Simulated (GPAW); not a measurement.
# WS2 in GPAW: a series of runs

The runs below take WS2 through single point, relaxation of cell and atoms, with PBE, WC.

Program: GPAW 26.7.0. These are calculated values, not measurements. Logs are shortened: lines on timing, memory, paths and dates and some standing lists are left out, and cuts for length are marked. The log counts tension as positive stress, the text compression.

## Step 1: Starting point

The cell holds a slab with vacuum, 3 atoms: a = 3.184 Å, b = 3.184 Å, c = 16.951 Å, α = 90.00°, β = 90.00°, γ = 120.00°.

## Step 2: Single point, PBE

The input, run.py:

```python
from ase import Atoms
from ase.dft.bandgap import bandgap
from ase.io import write
from ase.units import GPa
from gpaw import GPAW, PW

atoms = Atoms(['W', 'S', 'S'],
              cell=[[3.1835163552, 0.0, 0.0],
                    [-1.5917581776, 2.7570060369, 0.0],
                    [0.0, 0.0, 16.95057789]],
              scaled_positions=[[0.0, 0.0, 0.0],
                                [0.3333333333, 0.6666666667, 0.09200051],
                                [0.3333333333, 0.6666666667, 0.90799949]],
              pbc=True)

calc = GPAW(mode=PW(450),
            xc='PBE',
            kpts={'size': (8, 8, 2), 'gamma': True},
            occupations={'name': 'fermi-dirac', 'width': 0.05},
            nbands=25,
            maxiter=120,
            txt='gpaw.txt')
atoms.calc = calc
energy = atoms.get_potential_energy()
forces = atoms.get_forces()
stress = atoms.get_stress()
calc.write('gs.gpw')
write('result.traj', atoms)
print(f'Energy: {energy:.6f} eV')
print('Forces (eV/A):')
print(forces.round(4))
print('Stress (GPa):', (stress / GPa).round(3))
print('Fermi level:', round(calc.get_fermi_level(), 4), 'eV')
print(f'Gap: {bandgap(calc)[0]:.4f} eV, direct: {bandgap(calc, direct=True)[0]:.4f} eV')
```

Potentials or basis: GPAW PAW data sets (gpaw-data 1.2.1), pw.

On the command line:

```
> OMP_NUM_THREADS=1 python run.py
```

gpaw.txt:

```text
__  _  _
 | _ |_)|_||  |
 |__||  | ||/\| - 26.7.0

Input parameters:
  mode=PW(ecut=450.00000000000006),
  kpts=MonkhorstPack(size=(8, 8, 2), gamma=True),
  maxiter=120,
  nbands=25,
  occupations=Occupations(name='fermi-dirac', width=0.05),
  xc=XC(name='PBE')

Diagonalizing LCAO Hamiltonian
Converting LCAO to pw mode

         S

         S

       W

Atoms  # Å, Bohr magnetons
|   | symbol |         x |        y |         z |    initial magnetic moments |
|---|--------|-----------|----------|-----------|-----------------------------|
| 0 |      W |  0.000000 | 0.000000 |  0.000000 | ( 0.0000,  0.0000,  0.0000) |
| 1 |      S | -0.000000 | 1.838004 |  1.559462 | ( 0.0000,  0.0000,  0.0000) |
| 2 |      S | -0.000000 | 1.838004 | 15.391116 | ( 0.0000,  0.0000,  0.0000) |

Unit cell  # Å
| periodic |         x |        y |         z |   lengths |     angles |
|----------|-----------|----------|-----------|-----------|------------|
|      yes |  3.183516 | 0.000000 |  0.000000 |  3.183516 |  90.000000 |
|      yes | -1.591758 | 2.757006 |  0.000000 |  3.183516 |  90.000000 |
|      yes |  0.000000 | 0.000000 | 16.950578 | 16.950578 | 120.000000 |

Number of symmetries: 12
Symmetry operations  # r_c * U_cc + t_c -> r_c
|    | kind |            matrix            |
|----|------|------------------------------|
|  0 |  σ   |  1, 1, 0,  0,-1, 0,  0, 0, 1 |
|  1 |  C2  |  1, 1, 0,  0,-1, 0,  0, 0,-1 |
|  2 |  E   |  1, 0, 0,  0, 1, 0,  0, 0, 1 |
|  3 |  σ   |  1, 0, 0,  0, 1, 0,  0, 0,-1 |
|  4 |  C3  |  0, 1, 0, -1,-1, 0,  0, 0, 1 |
|  5 |  S3  |  0, 1, 0, -1,-1, 0,  0, 0,-1 |
|  6 |  σ   |  0,-1, 0, -1, 0, 0,  0, 0, 1 |
|  7 |  C2  |  0,-1, 0, -1, 0, 0,  0, 0,-1 |
|  8 |  σ   | -1, 0, 0,  1, 1, 0,  0, 0, 1 |
|  9 |  C2  | -1, 0, 0,  1, 1, 0,  0, 0,-1 |
| 10 |  C3  | -1,-1, 0,  1, 0, 0,  0, 0, 1 |
| 11 |  S3  | -1,-1, 0,  1, 0, 0,  0, 0,-1 |

BZ-sampling:
  Number of BZ points: 128
  Number of IBZ points: 20

  Monkhorst-Pack size: [8, 8, 2]
  Monkhorst-Pack shift: [0.0625, 0.0625, 0.25]

K-points  # in reciprocal-cell coordinates
|     |                                coordinates |     weight |
|-----|--------------------------------------------|------------|
|   0 | (  0.00000000,   0.00000000,   0.00000000) | 0.00781250 |
|   1 | (  0.00000000,   0.00000000,   0.50000000) | 0.00781250 |
|   2 | (  0.12500000,   0.00000000,   0.00000000) | 0.04687500 |
|   3 | (  0.12500000,   0.00000000,   0.50000000) | 0.04687500 |
|   4 | (  0.25000000,  -0.12500000,   0.00000000) | 0.04687500 |
|   5 | (  0.25000000,  -0.12500000,   0.50000000) | 0.04687500 |
|   6 | (  0.25000000,   0.00000000,   0.00000000) | 0.04687500 |
|   7 | (  0.25000000,   0.00000000,   0.50000000) | 0.04687500 |
|   8 | (  0.37500000,  -0.12500000,   0.00000000) | 0.09375000 |
|   9 | (  0.37500000,  -0.12500000,   0.50000000) | 0.09375000 |
| ... |                                            |            |
|  19 | (  0.50000000,   0.50000000,   0.50000000) | 0.02343750 |

Plane wave coefficients: 3287
Cutoff: 450.00000000000006 eV

Spin-components: 1 (collinear spins)
Bands:           25
Projectors:      16
Spin-degeneracy: 2
Datatype:        complex128

Parallelization:
  kpt:    1
  domain: 1
  band:   1

Density:
  Valence electrons: 26.0
  Components: 1
  Grid points: [16 16 84]
  Charge: 0.0  # |e|

Potential:
  Grid points: [16 16 84]

species:
  W:
    name:    Tungsten
    Z:       74.0
    valence: 14
    core:    60
    charge:  0.0  # [|e|]
    compensation charges:
      type: gauss
      rc: 0.40  # [Å]
      lmax: 2
    cutoffs:
      filter: 2.36  # [Å]
      core: 3.02  # [Å]
    projectors
    | kind |    occ | energy [eV] | rcut [Å] |
    |------|--------|-------------|----------|
    |   5s |  2.000 |     -78.830 |    1.344 |
    |   6s |  2.000 |      -5.697 |    1.344 |
    |   5p |  6.000 |     -43.233 |    1.355 |
    |   6p |  0.000 |      -1.367 |    1.355 |
    |   5d |  4.000 |      -4.494 |    1.228 |
    |    d |        |      22.717 |    1.228 |

    Using partial waves for W as LCAO basis

  S:
    name:    Sulfur
    Z:       16.0
    valence: 6
    core:    10
    charge:  0.0  # [|e|]
    compensation charges:
      type: gauss
      rc: 0.24  # [Å]
      lmax: 2
    cutoffs:
      filter: 1.77  # [Å]
      core: 1.66  # [Å]
    projectors
    | kind |    occ | energy [eV] | rcut [Å] |
    |------|--------|-------------|----------|
    |   3s |  2.000 |     -17.254 |    0.974 |
    |   3p |  4.000 |      -7.008 |    0.979 |
    |    s |        |       9.957 |    0.974 |
    |    p |        |      20.203 |    0.979 |
    |    d |        |       0.000 |    0.900 |

    Using partial waves for S as LCAO basis

Reference energy: -460486.911450  # eV

eigensolver:
  PPCG
  Converge bands: occupied
  niter=2

density mixing:
  MSR1-Mixer
  Pratt-step length: 0.05
  Maximum mixing coefficient: 0.75
  Old densities: 10
  SVD Regularization: 0.005
  Good broyden scale: 1.0
  Trust region scale: 1.0
  Backstep threshold: 4.0
  History deletion threshold: 6.0
  Fourier metric: weight=20.0, sigma=0.015

occupation numbers:
  Fermi-Dirac:
    width: 0.0500  # eV

poisson solver:
  ecut: 3600.0000000000005  # eV

xc functional:
  name: PBE with 2 nearest neighbor stencil

convergence criteria:
- Maximum [total energy] change in last 3 cyles: 0.0005 eV / valence electron
- Maximum integral of absolute [dens]ity change: 0.0001 electrons / valence electron
- Maximum integral of absolute [eigenst]ate change: 4e-08 eV^2 / valence electron
maximum number of iterations: 120

SCF iterations
|iter     | |      energy | eigst |  dens |
|---------|-|-------------|-------|-------|
|iter:   1| |  -22.590543 | +0.17 |       |
|iter:   2| |  -22.539919 | -1.54 | -1.17 |
|iter:   3| |  -22.297707 | -1.58 | -1.21 |
|iter:   4| |  -22.261062 | -2.09 | -1.57 |
|iter:   5| |  -22.243885 | -2.90 | -1.80 |
|iter:   6| |  -22.244001 | -3.65 | -2.16 |
|iter:   7| |  -22.244019c| -4.58 | -3.03 |
|iter:   8| |  -22.244022c| -5.45 | -3.72 |
|iter:   9| |  -22.244022c| -6.06 | -4.37c|
|iter:  10| |  -22.244022c| -6.70 | -5.10c|
|iter:  11| |  -22.244022c| -7.18 | -5.53c|
|iter:  12| |  -22.244022c| -7.65c| -6.35c|

Converged in 12 steps
Energy contributions relative to reference atoms: (reference = -460486.911450)

Energy contributions:
  Kinetic:          16.200284
  Coulomb:         -18.377305
  Zero:              0.091412
  External:          0.000000
  Xc:              -20.158412
  Entropy:          -0.000000
  Spinorbit:         0.000000
  ----------------------------
  Free energy:     -22.244022
  Extrapolated:    -22.244022

dipole moment: (-9.396395, -8.260836, -63.107319)  # |e|*Ang

Fermi level: 0.218
Eigenvalues  # (at kpt = [0.000, 0.000, 0.000])
| band index |      eig [eV] | occ [0-2] |
|------------|---------------|-----------|
|          0 |       -74.565 |     2.000 |
|        ... |               |           |
|          5 |       -13.862 |     2.000 |
|          6 |        -7.083 |     2.000 |
|          7 |        -3.654 |     2.000 |
|          8 |        -3.653 |     2.000 |
|          9 |        -2.824 |     2.000 |
|         10 |        -2.401 |     2.000 |
[... 8 lines left out ...]
|         19 |         4.803 |     0.000 |
|         20 |         5.929 |     0.000 |
|        ... |               |           |
|         24 |         9.722 |     0.000 |

Gap: 2.057 eV
Transition (v -> c):
  (s=0, k=1, n=12, [0.00, 0.00, 0.50]) -> (s=0, k=12, n=13, [0.38, 0.38, 0.00])
Direct/indirect transitions are different
Direct gap: 2.250 eV
Transition at: (s=0, k=12, n=12, [0.38, 0.38, 0.00])

Forces  # eV/Ang
|       x |        y |        z |
|---------|----------|----------|
| 0.00000 |  0.00000 |  0.00000 |  # W    0
| 0.00000 |  0.00000 |  0.27729 |  # S    1
| 0.00000 | -0.00000 | -0.27729 |  # S    2

Stress tensor  # eV/Ang^3
|         x |         y |         z |
|-----------|-----------|-----------|
| -0.002410 |  0.000000 |  0.000000 |
|  0.000000 | -0.002410 |  0.000000 |
|  0.000000 |  0.000000 | -0.005349 |

# Writing to gs.gpw (mode='')
```

Wall time 26 s (1 thread of Intel Xeon Platinum 8259CL at 2.50GHz (Skylake/Cascade Lake), shared host); peak memory 0.2 GiB.

What came out:

```yaml
Free_energy: -22.2440 eV
Largest_force: 0.277 eV/Å
Band_gap_on_the_k_mesh: 2.06 eV, indirect (least direct gap 2.25 eV)
```

Forces on the atoms (eV/Å):
```
W    0.000  0.000  0.000
S    0.000  0.000  0.277
S    0.000  0.000 -0.277
```

Levels at points of the mesh, in eV from the valence-band top:
| k point | band 11 | band 12 | band 13 | band 14 | band 15 | band 16 |
| --- | --- | --- | --- | --- | --- | --- |
| (0.00, 0.00, 0.00) | -1.65 | -1.65 | 0.00 | 2.89 | 2.89 | 3.07 |
| (0.00, 0.00, 0.50) | -1.65 | -1.65 | 0.00 | 2.89 | 2.89 | 3.07 |
| (0.50, 0.50, 0.00) | -2.08 | -1.30 | -0.92 | 2.83 | 3.30 | 4.06 |
| (0.50, 0.50, 0.50) | -2.08 | -1.30 | -0.92 | 2.83 | 3.30 | 4.06 |

Caveat: the cutoff is short for stress and forces, so pressures can be off by a GPa or more; spin-orbit coupling is left out, which moves the levels of the heavy elements.

## Step 3: Relaxation of cell and atoms, WC, target pressure 2 GPa, at which the enthalpy is minimised

The input, run.py:

```python
from ase.filters import FrechetCellFilter
from ase.io import read, write
from ase.optimize import LBFGS
from ase.units import GPa
from gpaw import GPAW, PW, setup_paths

setup_paths.insert(0, '.')

atoms = read('WS2.cif')

calc = GPAW(mode=PW(600),
            xc='WC',
            kpts={'size': (7, 7, 2), 'gamma': True},
            occupations={'name': 'fermi-dirac', 'width': 0.05},
            nbands=25,
            convergence={'density': 1e-06, 'energy': 1e-06, 'eigenstates': 1e-10},
            maxiter=150,
            txt='gpaw.txt')
atoms.calc = calc
opt = LBFGS(FrechetCellFilter(atoms, scalar_pressure=2 * GPa), trajectory='relax.traj', logfile='-')
done = opt.run(fmax=0.02, steps=100)
calc.write('gs.gpw')
write('result.traj', atoms)
print('Converged:', done)
print('Cell:', atoms.cell.cellpar().round(4))
print('Volume:', round(atoms.get_volume(), 4))
print(atoms.get_scaled_positions().round(5))
```

The input, WS2.cif:

```cif
data_WS2
_cell_length_a 3.18351636
_cell_length_b 3.18351636
_cell_length_c 16.95057789
_cell_angle_alpha 90.00000000
_cell_angle_beta 90.00000000
_cell_angle_gamma 120.00000000
_space_group_name_H-M_alt 'P-6m2'
_space_group_name_Hall 'P -6 2'
_space_group_IT_number 187
loop_
_space_group_symop_operation_xyz
'x,y,z'
'-x+y,-x,-z'
'-y,x-y,z'
'x,y,-z'
'-x+y,-x,z'
'-y,x-y,-z'
'-y,-x,-z'
'x,x-y,z'
'-x+y,y,-z'
'-y,-x,z'
'x,x-y,-z'
'-x+y,y,z'
loop_
_atom_site_label
_atom_site_type_symbol
_atom_site_symmetry_multiplicity
_atom_site_Wyckoff_symbol
_atom_site_fract_x
_atom_site_fract_y
_atom_site_fract_z
_atom_site_occupancy
W1 W 1 a 0.0000000000 0.0000000000 0.0000000000 1
S1 S 2 h 0.3333333333 0.6666666667 0.0920005100 1
```

Potentials or basis: PAW data sets generated in the run's folder for this functional, pw.

On the command line:

```
> gpaw-setup -f WC S W
> OMP_NUM_THREADS=1 python run.py
```

gpaw.txt:

```text
__  _  _
 | _ |_)|_||  |
 |__||  | ||/\| - 26.7.0

Input parameters:
  mode=PW(ecut=600.0),
  convergence={'density': 1e-06, 'energy': 1e-06, 'eigenstates': 1e-10},
  kpts=MonkhorstPack(size=(7, 7, 2), gamma=True),
  maxiter=150,
  nbands=25,
  occupations=Occupations(name='fermi-dirac', width=0.05),
  xc=XC(name='WC')

Diagonalizing LCAO Hamiltonian
Converting LCAO to pw mode

         S

         S

       W

Atoms  # Å, Bohr magnetons
|   | symbol |         x |        y |         z |    initial magnetic moments |
|---|--------|-----------|----------|-----------|-----------------------------|
| 0 |      W |  0.000000 | 0.000000 |  0.000000 | ( 0.0000,  0.0000,  0.0000) |
| 1 |      S | -0.000000 | 1.838004 |  1.559462 | ( 0.0000,  0.0000,  0.0000) |
| 2 |      S |  0.000000 | 1.838004 | 15.391116 | ( 0.0000,  0.0000,  0.0000) |
[... 244 lines left out ...]
         S

       W

Atoms  # Å, Bohr magnetons
|   | symbol |         x |         y |         z |    initial magnetic moments |
|---|--------|-----------|-----------|-----------|-----------------------------|
| 0 |      W | -0.000000 | -0.000000 |  0.000000 | ( 0.0000,  0.0000,  0.0000) |
| 1 |      S | -0.000000 |  1.829505 |  1.553209 | ( 0.0000,  0.0000,  0.0000) |
| 2 |      S |  0.000000 |  1.829505 | 15.340630 | ( 0.0000,  0.0000,  0.0000) |

Unit cell  # Å
| periodic |         x |         y |         z |   lengths |     angles |
|----------|-----------|-----------|-----------|-----------|------------|
|      yes |  3.168795 | -0.000000 |  0.000000 |  3.168795 |  90.000000 |
|      yes | -1.584398 |  2.744257 |  0.000000 |  3.168795 |  90.000000 |
|      yes |  0.000000 |  0.000000 | 16.893838 | 16.893838 | 120.000000 |
[... 209 lines left out ...]
Gap: 2.139 eV
Transition (v -> c):
  (s=0, k=1, n=12, [0.00, 0.00, 0.50]) -> (s=0, k=4, n=13, [0.29, -0.14, 0.00])
Direct/indirect transitions are different
Direct gap: 2.487 eV
Transition at: (s=0, k=12, n=12, [0.43, 0.29, 0.00])

Stress tensor  # eV/Ang^3
|        x |        y |         z |
|----------|----------|-----------|
| 0.002350 | 0.000000 |  0.000000 |
| 0.000000 | 0.002350 |  0.000000 |
| 0.000000 | 0.000000 | -0.003213 |

Forces  # eV/Ang
|        x |        y |        z |
|----------|----------|----------|
|  0.00000 |  0.00000 |  0.00000 |  # W    0
| -0.00000 | -0.00000 |  0.16125 |  # S    1
| -0.00000 |  0.00000 | -0.16125 |  # S    2
[... 4087 lines left out ...]
  Monkhorst-Pack size: [7, 7, 2]
  Monkhorst-Pack shift: [0.0, 0.0, 0.25]

K-points  # in reciprocal-cell coordinates
|     |                                coordinates |     weight |
|-----|--------------------------------------------|------------|
|   0 | (  0.00000000,   0.00000000,   0.00000000) | 0.01020408 |
|   1 | (  0.00000000,   0.00000000,   0.50000000) | 0.01020408 |
|   2 | (  0.14285714,   0.00000000,   0.0000000
[... cut ...]
|      eig [eV] | occ [0-2] |
|------------|---------------|-----------|
|          0 |       -68.532 |     2.000 |
|        ... |               |           |
|          5 |        -8.279 |     2.000 |
|          6 |        -1.715 |     2.000 |
|          7 |         1.928 |     2.000 |
|          8 |         1.928 |     2.000 |
|          9 |         2.976 |     2.000 |
|         10 |         3.340 |     2.000 |
[... 8 lines left out ...]
|         19 |        13.999 |     0.000 |
|         20 |        15.708 |     0.000 |
|        ... |               |           |
|         24 |        18.097 |     0.000 |
[... 1514 lines left out ...]
Forces  # eV/Ang
|       x |       y |        z |
|---------|---------|----------|
| 0.00000 | 0.00000 |  0.00000 |  # W    0
| 0.00000 | 0.00000 | -0.01829 |  # S    1
| 0.00000 | 0.00000 |  0.01829 |  # S    2

# Writing to gs.gpw (mode='')
```

stdout:

```text
Step          Energy          fmax
LBFGS:    0      -21.740242        0.973338
LBFGS:    1      -21.769291        0.726366
LBFGS:    2      -21.812083        0.651488
LBFGS:    3      -21.824505        0.595636
LBFGS:    4      -21.848675        0.365340
LBFGS:    5      -21.855656        0.525355
[... 67 lines left out ...]
LBFGS:   73      -22.855308        0.141533
LBFGS:   74      -22.856244        0.012637
Converged: True
Cell: [  3.1332   3.1332   6.692   90.      90.     120.    ]
Volume: 56.894
[[0.      0.      0.     ]
 [0.33333 0.66667 0.23478]
 [0.33333 0.66667 0.76522]]
```

Wall time 17 min (1 thread of AMD EPYC 9R45 (Zen 5), shared host); peak memory 0.53 GiB.

Results:

```
Free energy                                            : -23.5665 eV
Relaxed volume                                         : 18.96 Å³/atom
Relaxed cell                                           : a = 3.133 Å, b = 3.133 Å, c = 6.692 Å, α = 90.00°, β = 90.00°, γ = 120.00°
Space group after relaxing (to 0.05 Å)                 : P-6m2 (No. 187)
Energy change on relaxing (the enthalpy is what falls) : +10.3 meV/atom
Ionic steps                                            : 75
Largest force after relaxing                           : 0.018 eV/Å
Band gap on the k mesh                                 : 1.38 eV, indirect (least direct gap 2.59 eV)
```

Forces in eV/Å, atoms in the order of the input:
```
W    0.000  0.000  0.000
S    0.000  0.000 -0.018
S    0.000  0.000  0.018
```

The path:
| step | energy change (eV) | largest force (eV/Å) | pressure (GPa) | volume (Å³) |
| --- | --- | --- | --- | --- |
| 1 | 0.0000 | 0.0726 | -0.85 | 148.77 |
| 3 | 0.0191 | 0.6597 | 2.02 | 141.49 |
| 5 | 0.0436 | 0.2015 | 2.21 | 136.59 |
| 7 | 0.0542 | 0.2987 | 1.29 | 133.29 |
| 9 | 0.0999 | 0.9099 | 0.02 | 118.55 |
| 11 | 0.0603 | 0.4185 | 1.04 | 135.72 |
| 13 | 0.0779 | 0.7028 | 0.48 | 118.73 |
| 15 | 0.0650 | 0.4484 | 1.02 | 135.55 |
| 17 | 0.0737 | 0.6366 | 0.66 | 118.71 |
| 19 | 0.0674 | 0.4484 | 1.06 | 135.42 |
| 21 | 0.0725 | 0.6005 | 0.77 | 118.66 |
| 23 | 0.0692 | 0.4435 | 1.11 | 135.31 |
| 25 | 0.0723 | 0.5758 | 0.86 | 118.60 |
| 27 | 0.0709 | 0.4376 | 1.15 | 135.22 |
| 29 | 0.0725 | 0.5566 | 0.93 | 118.54 |
| 31 | 0.0724 | 0.4314 | 1.20 | 135.13 |
| 33 | 0.0730 | 0.5406 | 1.00 | 118.48 |
| 35 | 0.0739 | 0.4252 | 1.24 | 135.04 |
| 37 | 0.0736 | 0.5265 | 1.06 | 118.41 |
| 39 | 0.0754 | 0.4188 | 1.28 | 134.96 |
| 41 | 0.0743 | 0.5135 | 1.12 | 118.35 |
| 43 | 0.0770 | 0.4122 | 1.32 | 134.87 |
| 45 | 0.0752 | 0.5012 | 1.18 | 118.29 |
| 47 | 0.0786 | 0.4052 | 1.37 | 134.78 |
| 49 | 0.0763 | 0.4888 | 1.24 | 118.21 |
| 51 | 0.0805 | 0.3969 | 1.42 | 134.68 |
| 53 | 0.0777 | 0.4750 | 1.31 | 118.12 |
| 55 | 0.0783 | 0.4739 | 1.33 | 118.10 |
| 57 | 0.0489 | 0.0979 | 2.20 | 104.08 |
| 59 | 0.0303 | 0.5617 | 3.59 | 92.57 |
| 61 | 0.0634 | 1.2798 | 4.10 | 83.87 |
| 63 | 0.0512 | 1.1327 | 3.05 | 84.68 |
| 65 | 0.0688 | 1.3280 | 4.24 | 82.83 |
| 67 | 0.1040 | 1.5952 | 6.74 | 77.36 |
| 69 | 0.1052 | 1.4167 | 8.71 | 67.89 |
| 71 | 0.0469 | 0.8531 | 6.46 | 61.46 |
| 73 | 0.0329 | 0.0888 | 2.76 | 56.79 |
| 75 | 0.0309 | 0.0183 | 1.91 | 56.89 |

Final structure:
```
W S
1.0
     3.13322    0.00000    0.00000
    -1.56661    2.71345    0.00000
     0.00000    0.00000    6.69197
W S
1 2
Direct
  0.00000 0.00000 0.00000
  0.33333 0.66667 0.23478
  0.33333 0.66667 0.76522
```

Levels at points of the mesh, in eV from the valence-band top:
```
           k point  band 10  band 11  band 12  band 13  band 14  band 15  band 16  band 17
(0.00, 0.00, 0.00)    -1.89    -1.89    -1.83    -0.99     2.68     2.68     2.76     2.76
(0.00, 0.00, 0.50)    -3.19    -1.91    -1.91     0.00     2.62     2.62     2.85     2.85
```

Caveat: the real-space grid changes only in steps as the cell moves; the volume moved by over 15 % at a fixed basis, so the end points are rough; spin-orbit coupling is left out, which moves the levels of the heavy elements.
